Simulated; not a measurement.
# HgS (Fm-3m): further runs

One crystal, HgS, is run at these levels: PBE; tasks: single point.

Everything below comes from runs of the program. Logs are shortened: lines on timing, memory, paths and dates and some standing lists are left out, and cuts for length are marked.

### 1 The structure

The structure is cubic, space group Fm-3m (No. 225). Conventional cell: a = 5.582 Å, b = 5.582 Å, c = 5.582 Å, α = 90.00°, β = 90.00°, γ = 90.00°. Hg (site symmetry m-3m) is surrounded by 6 S at 2.79 Å. S (site symmetry m-3m) has 6 Hg at 2.79 Å as nearest neighbours.

Measurements of this composition are mostly on another form, of space group No. 152.

### 2 Single point, PBE

Input file input.yaml:

```yaml
crystal:
  lattice:
    - [0.0, 2.790765, 2.790765]
    - [2.790765, 0.0, 2.790765]
    - [2.790765, 2.790765, 0.0]
  atoms:
    - { symbol: Hg, position: [0.0, 0.0, 0.0] }
    - { symbol: S, position: [0.5, 0.5, 0.5] }
kpoints:
  mp_grid: { grid: [3, 3, 3] }
scf:
  occupations: { method: fermi_dirac, width: 0.06 }
hamiltonian:
  xc: pbe
  pseudopotentials: { kind: all_electron, lapw: { basis_error: 0.003 } }
output:
  forces: true
  stress: true
  eigenvalues: true
```

Potentials or basis: all-electron LAPW, scalar-relativistic.

The run is started by

```console
> dft run input.yaml --threads 1 --pin off --max-ram 3072MiB --backend cpu --events-out ev --progress --plain --runs-dir out
```

Standard output:

```text
Warning: RAYON_NUM_THREADS=1 ignored (pool sized by the plan → 1); use --threads N
LAPW: plane waves up to 6.833 Å⁻¹, error target 3.0e-3 eV per atom; small_component_spin mean_spin; S in spheres of 1.212 Å, 14 of its electrons in bands, Dirac shells []; Hg in spheres of 1.579 Å, 34 of its electrons in bands, Dirac shells [] (how accurate: hamiltonian.pseudopotentials.lapw.basis_error, Limitations)
Engine: dft, aarch64-unknown-linux-gnu
Pseudopotentials: kind: all_electron
Pseudopotential: Hg, LAPW, valence charge 34, lapw/all_electron/scalar/gaussian/Hg, Koelling and Harmon's equation, gaussian nucleus
Pseudopotential: S, LAPW, valence charge 14, lapw/all_electron/scalar/gaussian/S, Koelling and Harmon's equation, gaussian nucleus
Functional definition: PBE
  parameter kappa = 0.804
  parameter beta = 0.06672455060314922
  exchange = pbe_x(kappa = kappa, mu = beta*pi^2/3)
  correlation = pbe_c(beta = beta)
Crystal: 2 atoms, lattice volume = 43.471 Å³
Basis set: ecut = 177.9051854306533 eV, 259 PW (Γ), exchange–correlation at level 2
Bands: 29, of which v1, the nominal top of the filled ones, is band 24 counted from 1 (23 counted from 0)
Symmetry: 48 space group operations
Space group: Fm-3m (ITA 225), of the structure as read, at distance tolerance 3.5e-5 Å
k-points: 4 of 27
Non-local potential: Hg, projectors of the file, none
Non-local potential: S, projectors of the file, none
Initial density: superposition of atomic densities (chi_scale 0.1, normalization cell, long waves kept (reshape's long-wave potential 0.00 eV rms))
Initial wavefunctions: plane waves of lowest kinetic energy (no species holds an atomic orbital)
Functional: x = pbe(κ = 0.804, μ = 0.2195149727645171), c = pbe(β = 0.06672455060314922)
iter 1 solved again at ethr=2.73e-3 eV; its pass at ethr=1.00e-1 eV (dr2=1.31e0 eV) is discarded
SCF iter   1: F=—  HF=-544692.715393 eV  |F-HF|=—  |Δ(HF+E_count)|=         —  Δρ=3.85e-2  dr2=1.31e0  ethr=2.73e-3  ⟨swp⟩=2.0  Hψ=728  notcnv=0
preconditioner: auto → LDOS  [insulator: Δε(μ)=1.105 eV  Ē_g=11.844 eV  σ=0.060 eV  W_gap=0.94  n_scr=14 (ndim 8)  ℏωp=23.9 eV  f_vac=0.075  D(μ)=1.16/eV (n_scr^D=8)  ε∞_Penn≈5.1  β→1.0]
iter 2 solved again at ethr=1.62e-4 eV; its pass at ethr=2.73e-3 eV (dr2=7.78e-2 eV) is discarded
SCF iter   2: F=—  HF=-544692.174875 eV  |F-HF|=—  |Δ(HF+E_count)|=   5.41e-1  Δρ=1.05e-2  dr2=7.77e-2  ethr=1.62e-4  ⟨swp⟩=2.0  Hψ=598  notcnv=0
SCF iter   3: F=—  HF=-544692.127923 eV  |F-HF|=—  |Δ(HF+E_count)|=   4.70e-2  Δρ=4.33e-3  dr2=1.51e-2  ethr=1.62e-4  ⟨swp⟩=2.2  Hψ=358  notcnv=0
SCF iter   4: F=—  HF=-544692.104233 eV  |F-HF|=—  |Δ(HF+E_count)|=   2.37e-2  Δρ=8.24e-4  dr2=1.40e-4  ethr=3.15e-5  ⟨swp⟩=2.0  Hψ=348  notcnv=0
SCF iter   5: F=—  HF=-544692.102240 eV  |F-HF|=—  |Δ(HF+E_count)|=   1.99e-3  Δρ=2.78e-4  dr2=1.55e-5  ethr=2.92e-7  ⟨swp⟩=2.8  Hψ=345  notcnv=0
SCF iter   6: F=—  HF=-544692.102227 eV  |F-HF|=—  |Δ(HF+E_count)|=   1.30e-5  Δρ=6.81e-5  dr2=8.93e-7  ethr=3.22e-8  ⟨swp⟩=2.0  Hψ=338  notcnv=0
SCF iter   7: F=-544692.102228 eV  HF=-544692.102228 eV  |F-HF|=2.96e-8  |Δ(HF+E_count)|=   1.21e-6  Δρ=7.38e-6  dr2=1.20e-8  ethr=1.86e-9  ⟨swp⟩=3.0  Hψ=352  notcnv=0
SCF 1 converged in 7 iterations: F = -544692.102228 eV  dr2 = 1.20e-8
SCF converged after 7 iterations
Free energy (F): -544692.102228 eV
Harris-Foulkes:  -544692.102228 eV  (|F-HF|=2.96e-8)
Internal energy: -544692.081054 eV  (E = F + TS)
E sigma→0 (E₀):  -544692.091641 eV
Entropy (-TS):   -0.021175 eV (-10.587 meV/atom)
Fermi energy:    12.404789 eV
--- Per-component energies (eV) ---
  E_band       = -2708.943861
  E_kinetic    = 621638.288849
  E_xc         = -10833.445059
  E_electrostatic = -1155496.924844  (all electrons and nuclei)
  E_smearing   = -0.021175  (= −TS)
  E_closure    = 0.000000  (closes the sum)
  E_atoms      = -544688.254852  (free atoms, spherical and without spin; not in F)
  Σ components = -544692.102228   (vs F -544692.102228, Δ=0.00e0)
  Basis errors (estimates in eV, not in F): energy 1.0e-3 per atom: plane waves 9.6e-4 (5.4e-4 summed), levels above the bands 2.9e-79, relativity 8.1e-8, radial functions 5.7e-5, core shells 1.8e-7; eigenvalues (radial functions only) 5.4e-5; not estimated: angular momenta, meshes, grids; target (lapw.basis_error) 3.0e-3; muffin-tin radii S 1.212 Å, Hg 1.579 Å
--- Forces (eV/Å), atoms counted from 1 ---
  atom   1  Hg    -0.00000000     0.00000000     0.00000000
  atom   2  S      0.00000000    -0.00000000    -0.00000000
  max |Σ_I F_I| component: 3.78e-31 eV/Å
--- Stress (GPa, compression-positive) ---
        2.203661       0.000000       0.000000
        0.000000       2.203661       0.000000
        0.000000       0.000000       2.203661
  P = ⅓ Tr σ = 2.2037 GPa (22.037 kbar)
--- Band table (eV) ---
  k-point 0: bands = ["-192.5126", "-137.2913", "-137.2913", "-137.2913", "-101.8280", "-79.7718", "-79.7671", "-79.7671", "-79.7671", "-79.7633", "-79.7633", "-79.7633", "-50.2984", "-50.2984", "-50.2984", "-0.6285", "6.0927", "6.0927", "6.0927", "6.1085", "6.1085", "11.2943", "11.2943", "11.2943", "11.5199", "21.9445", "21.9445", "21.9445", "23.1424"]
  k-point 1: bands = ["-192.5126", "-137.2913", "-137.2913", "-137.2913", "-101.8280", "-79.7718", "-79.7671", "-79.7671", "-79.7671", "-79.7633", "-79.7633", "-79.7633", "-50.2996", "-50.2986", "-50.2986", "0.1723", "5.6595", "5.6893", "5.6893", "6.3298", "6.3298", "7.8558", "12.2506", "12.2506", "15.2583", "17.6241", "18.7786", "18.7786", "23.2366"]
  k-point 2: bands = ["-192.5126", "-137.2913", "-137.2913", "-137.2913", "-101.8280", "-79.7718", "-79.7671", "-79.7671", "-79.7671", "-79.7633", "-79.7633", "-79.7633", "-50.2995", "-50.2989", "-50.2989", "0.1581", "5.8789", "5.9084", "6.2334", "6.3622", "6.3622", "9.0327", "10.4498", "10.4498", "12.6295", "19.4021", "19.7422", "21.7089", "21.7089"]
  k-point 3: bands = ["-192.5126", "-137.2913", "-137.2913", "-137.2913", "-101.8280", "-79.7718", "-79.7671", "-79.7671", "-79.7671", "-79.7633", "-79.7633", "-79.7633", "-50.2995", "-50.2995", "-50.2988", "0.4803", "5.7173", "5.7939", "6.1211", "6.4211", "6.5987", "8.1420", "9.2586", "11.5654", "14.0945", "18.2998", "19.9004", "19.9714", "23.3572"]
```

It took 1.8 s on 1 thread of Arm Neoverse V1, shared host; peak memory 0.22 GiB.

What came out:

| Item | Value |
| --- | --- |
| Free energy | -544692.1022 eV |
| Pressure | 2.2 GPa |
| Band gap on the k mesh | none (metal or under the smearing width) |

Levels at points of the mesh, in eV from the Fermi level:
| k point | band 21 | band 22 | band 23 | band 24 | band 25 | band 26 | band 27 | band 28 |
| --- | --- | --- | --- | --- | --- | --- | --- | --- |
| (0.00, 0.00, 0.00) | -6.30 | -1.11 | -1.11 | -1.11 | -0.88 | 9.54 | 9.54 | 9.54 |

Caveat: the k mesh is coarse (spacing up to 0.65 Å⁻¹), so the values aren't converged; the k mesh is thin for a metal, which can move the energy by tens of meV per atom. The run has no spin-orbit coupling, so splittings on Hg are missing.

### 3 Single point, PBE

Input file input.yaml:

```yaml
crystal:
  lattice:
    - [0.0, 2.790765, 2.790765]
    - [2.790765, 0.0, 2.790765]
    - [2.790765, 2.790765, 0.0]
  atoms:
    - { symbol: Hg, position: [0.0, 0.0, 0.0] }
    - { symbol: S, position: [0.5, 0.5, 0.5] }
kpoints:
  mp_grid: { grid: [8, 8, 8] }
scf:
  occupations: { method: gaussian, width: 0.019 }
hamiltonian:
  xc: pbe
  pseudopotentials: { kind: all_electron, lapw: { basis_error: 0.001 } }
output:
  forces: true
  stress: true
  eigenvalues: true
```

Potentials or basis: all-electron LAPW, scalar-relativistic.

The run is started by

```console
> dft run input.yaml --threads 1 --pin off --max-ram 3072MiB --backend cpu --events-out ev --progress --plain --runs-dir out
```

It took 7.6 s on 1 thread of Arm Neoverse V1, shared host; peak memory 0.29 GiB.

Results (log left out):

| Property | Result |
| --- | --- |
| Free energy | -544692.4715 eV |
| Pressure | -0.7 GPa |
| Band gap on the k mesh | none (metal or under the smearing width) |

Levels at points of the mesh, in eV from the Fermi level:
```
             k point  band 21  band 22  band 23  band 24  band 25  band 26  band 27  band 28
  (0.00, 0.00, 0.00)    -6.13    -1.21    -1.21    -1.21    -0.85     9.57     9.57     9.57
 (0.00, 0.00, -0.50)    -5.82    -4.80     0.13     0.13     3.20     4.75     5.63     5.63
(0.00, -0.50, -0.50)    -5.14    -4.29    -2.42    -2.42    -1.59     6.72     8.99    10.54
```

The run has no spin-orbit coupling, so splittings on Hg are missing.
